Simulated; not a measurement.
The cell is the one relaxed in the Materials Project (mp-11554), not relaxed further here; entries there can be hypothetical.

An input for ZrPt: DFT, PBE, PAW with the program's default frozen-core files, fully relativistic files with spin-orbit coupling.

Command: `dft run input.yaml --threads 1 --pin off --max-ram 2048MiB --backend cpu --events-out ev --progress --plain --runs-dir out` The run took about 26 s on 1 thread of a shared machine.

```yaml
crystal:
  lattice:
    - [3.360111, 0.0, 0.0]
    - [0.0, 3.360111, 0.0]
    - [0.0, 0.0, 3.360111]
  atoms:
    - { symbol: Zr, position: [0.5, 0.5, 0.5] }
    - { symbol: Pt, position: [0.0, 0.0, 0.0] }
kpoints:
  mp_grid: { grid: [10, 10, 10] }
  band_path:
    path:
      - [0.0, 0.0, 0.0]
      - [0.0, 0.5, 0.0]
      - [0.5, 0.5, 0.0]
      - [0.0, 0.0, 0.0]
      - [0.5, 0.5, 0.5]
      - [0.0, 0.5, 0.0]
      - [0.5, 0.5, 0.5]
      - [0.5, 0.5, 0.0]
    npoints: 5
scf:
  occupations: { method: fermi_dirac, width: 0.05 }
hamiltonian:
  xc: pbe
  pseudopotentials: { kind: paw_fr }
output:
  forces: true
  stress: true
  eigenvalues: true
  efg: { contact_densities: true }
magnetization:
  noncollinear: true
  spin_orbit: true
```

The results part of the log:

```
SCF 1 converged in 10 iterations: F = -16744.156088 eV  dr2 = 1.31e-11
  greatest PAW one-centre occupation: 1.000 electrons in one spin orbital (limit 2), on the Pt atom at site 1 (counted from 0), in its partial waves of l = 0
NSCF: frozen V_eff on 36 k-points
SCF converged after 10 iterations
Magnetization: |M| = 0.0000 μB,  M = (+0.0000, +0.0000, +0.0000) μB
Absolute magnetization: 0.0000 μB (∫|m|)
  site 0: m = (+0.0000, +0.0000, +0.0000) μB, |m| = 0.0000 μB  (R = 1.20 Å)
  site 1: m = (+0.0000, +0.0000, +0.0000) μB, |m| = 0.0000 μB  (R = 1.20 Å)
Free energy (F): -16744.156088 eV
Harris-Foulkes:  -16744.156088 eV  (|F-HF|=7.28e-12)
Internal energy: -16744.140695 eV  (E = F + TS)
E sigma→0 (E₀):  -16744.148391 eV
Entropy (-TS):   -0.015393 eV (-7.696 meV/atom)
Fermi energy:    18.272579 eV
--- Per-component energies (eV) ---
  E_band       = -286.143674
  E_kinetic    = 970.471399
  E_local      = -2404.175375  (includes V_loc(G=0)·N_el)
  E_nonlocal   = 265.844340
  E_hartree    = 870.815901
  E_xc         = -424.602293
  E_vxc        = -495.271487  (∫ρ·V_xc dr)
  E_paw        = -12434.934080  (= ΣΔE_a)
  E_vpaw       = -364.644441  (= ΣTr[D̂ρ^β])
  E_aug_tail   = 0.000193  (compensation charges beyond the density's cutoff)
  E_ewald      = -3587.560781
  E_smearing   = -0.015393  (= −TS)
  E_closure    = 0.000000  (closes the sum)
  Σ components = -16744.156088   (vs F -16744.156088, Δ=0.00e0)
--- Forces (eV/Å), atoms counted from 1 ---
  atom   1  Zr     0.00000000     0.00000000     0.00000000
  atom   2  Pt    -0.00000000     0.00000000    -0.00000000
  max |Σ_I F_I| component: 5.86e-29 eV/Å
--- Stress (GPa, compression-positive) ---
       -1.013043       0.000000       0.000000
       -0.000000      -1.013043      -0.000000
        0.000000      -0.000000      -1.013043
  P = ⅓ Tr σ = -1.0130 GPa (-10.130 kbar)
--- PAW observables at the nuclei: V_zz in 10²¹ V/m², potentials from the cell's mean, atoms counted from 1 ---
  atom   1  Zr V_zz =    +0.000000   η = 0.0000   by run symmetry: forbidden
            electrostatic potential = -5935.111072 V   contact ρ = 491228.800441 e/Å³
  atom   2  Pt V_zz =    -0.000000   η = 0.0000   by run symmetry: forbidden
            electrostatic potential = -16199.779751 V   contact ρ = 12211042.774528 e/Å³
--- Band table (eV; the first three rows and the last of 56) ---
  k-point 0: bands = ["-80.2812", "-80.2812", "-45.6188", "-45.6188", "-31.1993", "-31.1993", "-30.6411", "-30.6411", "-30.6411", "-30.6411", "-10.2820", "-10.2820", "-8.4945", "-8.4945", "-8.4945", "-8.4945", "10.1895", "10.1895", "12.7122", "12.7122", "12.7122", "12.7122", "14.9207", "14.9207", "14.9207", "14.9207", "15.6153", "15.6153", "19.1053", "19.1053", "19.1053", "19.1053", "21.9464", "21.9464", "21.9464", "21.9464", "22.2067", "22.2067"]
  k-point 1: bands = ["-80.2812", "-80.2812", "-45.6191", "-45.6191", "-31.2005", "-31.2005", "-30.6407", "-30.6407", "-30.6393", "-30.6393", "-10.2911", "-10.2911", "-8.5196", "-8.5196", "-8.4928", "-8.4928", "10.3787", "10.3787", "12.7818", "12.7818", "12.8311", "12.8311", "14.9066", "14.9066", "14.9428", "14.9428", "15.6170", "15.6170", "18.9355", "18.9355", "19.1569", "19.1569", "21.2584", "21.2584", "21.5261", "21.5261", "21.9635", "21.9635"]
  k-point 2: bands = ["-80.2811", "-80.2811", "-45.6199", "-45.6199", "-31.2037", "-31.2037", "-30.6399", "-30.6399", "-30.6345", "-30.6345", "-10.3163", "-10.3163", "-8.5830", "-8.5830", "-8.4884", "-8.4884", "10.9200", "10.9200", "12.9776", "12.9776", "13.1467", "13.1467", "14.8774", "14.8774", "14.9980", "14.9980", "15.6392", "15.6392", "18.4808", "18.4808", "19.1665", "19.1665", "20.2385", "20.2385", "20.5556", "20.5556", "21.6879", "21.6879"]
  k-point 55: bands = ["-80.2797", "-80.2797", "-45.6275", "-45.6275", "-31.1199", "-31.1199", "-30.6713", "-30.6713", "-30.6713", "-30.6713", "-10.5212", "-10.5212", "-8.7917", "-8.7917", "-8.7917", "-8.7917", "13.7910", "13.7910", "13.7910", "13.7910", "14.4761", "14.4761", "15.3930", "15.3930", "16.0807", "16.0807", "16.0807", "16.0807", "16.6126", "16.6126", "16.6126", "16.6126", "20.2100", "20.2100", "22.5493", "22.5493", "22.5493", "22.5493"]
```
